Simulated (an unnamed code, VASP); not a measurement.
## One calculation of AlN, two programs

The input INCAR:

```
SYSTEM = AlN
ALGO = Normal
EDIFF = 1E-6
EDIFFG = -0.01
ENCUT = 600
GGA = PE
IBRION = 2
ISIF = 4
ISMEAR = 0
LASPH = .True.
LCHARG = .False.
LREAL = .False.
LWAVE = .False.
NELM = 60
NSW = 60
PREC = Accurate
SIGMA = 0.05
```

File KPOINTS:

```
k-points
0
Gamma
  10 10 6
  0 0 0
```

POSCAR

```
AlN
1.0
    2.9262791231      0.0000000000      0.0000000000
   -1.4631395616      2.5342320591      0.0000000000
    0.0000000000      0.0000000000      4.5934827463
Al N
2 2
Direct
    0.3333333333      0.6666666667     -0.0039983851
    0.6666666667      0.3333333333      0.4960016149
    0.3333333333      0.6666666667      0.3839983851
    0.6666666667      0.3333333333      0.8839983851
```

Input for the unnamed code:

```yaml
crystal:
  lattice:
    - [2.9262791231, 0.0, 0.0]
    - [-1.4631395616, 2.5342320591, 0.0]
    - [0.0, 0.0, 4.5934827463]
  atoms:
    - { symbol: Al, position: [0.3333333333, 0.6666666667, -0.0039983851] }
    - { symbol: Al, position: [0.6666666667, 0.3333333333, 0.4960016149] }
    - { symbol: "N", position: [0.3333333333, 0.6666666667, 0.3839983851] }
    - { symbol: "N", position: [0.6666666667, 0.3333333333, 0.8839983851] }
basis:
  ecutwfc: 420
  ecutrho_ratio: 4
kpoints:
  mp_grid: { grid: [10, 10, 6] }
hamiltonian:
  xc: pbe
scf:
  occupations: { method: gaussian, width: 0.05 }
output:
  forces: true
  stress: true
  eigenvalues: true
relax:
  f_tol: 0.01
  max_steps: 40
  cell: { stress_tol: 0.1, fix: [volume] }
```

Alike in both runs: task relaxation of shape and atoms at fixed volume; functional PBE; k mesh 10 × 10 × 6; occupations gaussian, width 0.05 eV; no spin polarisation.

```csv
,VASP,unnamed code
version,VASP 6.6.1,unnamed code
potentials or method,"VASP PAW PBE potentials, release 64 (Al, N)","scalar-relativistic, plane waves, PAW"
plane-wave cutoff (eV),600,420
valence electrons in the cell,16,16
```

VASP gave:

* gap on the k mesh at the Fermi level, each at its own relaxed structure (eV): 5.13
* relaxed volume (Å³/atom): 8.52
* relaxed cell length with the largest relative difference (Å): 4.519
* energy change over the relaxation (meV/atom): -1

**Question.** What did the unnamed code give for the same quantities?

**Answer.** gap on the k mesh at the Fermi level, each at its own relaxed structure (eV): 5.14; relaxed volume (Å³/atom): 8.52; relaxed cell length with the largest relative difference (Å): 4.523; energy change over the relaxation (meV/atom): -1.

Caveats: the pressure on the cell as given is tens of GPa (VASP). A k mesh can miss the band edges. Expect the measured gap to be larger: semilocal functionals such as PBE lack the derivative discontinuity.

How long it took:

- unnamed code: 39 s of wall time on 1 thread of an Arm Neoverse N1, started by `dft run input.yaml --threads 1 --pin off --max-ram 2560MiB --backend cpu --events-out ev --progress --plain --runs-dir out`.

Each run was timed once on a shared host, so it is rough. The unnamed code's time covers its whole relaxation, of 8 steps. The unnamed code was a development build. These times show the scale of the cost.
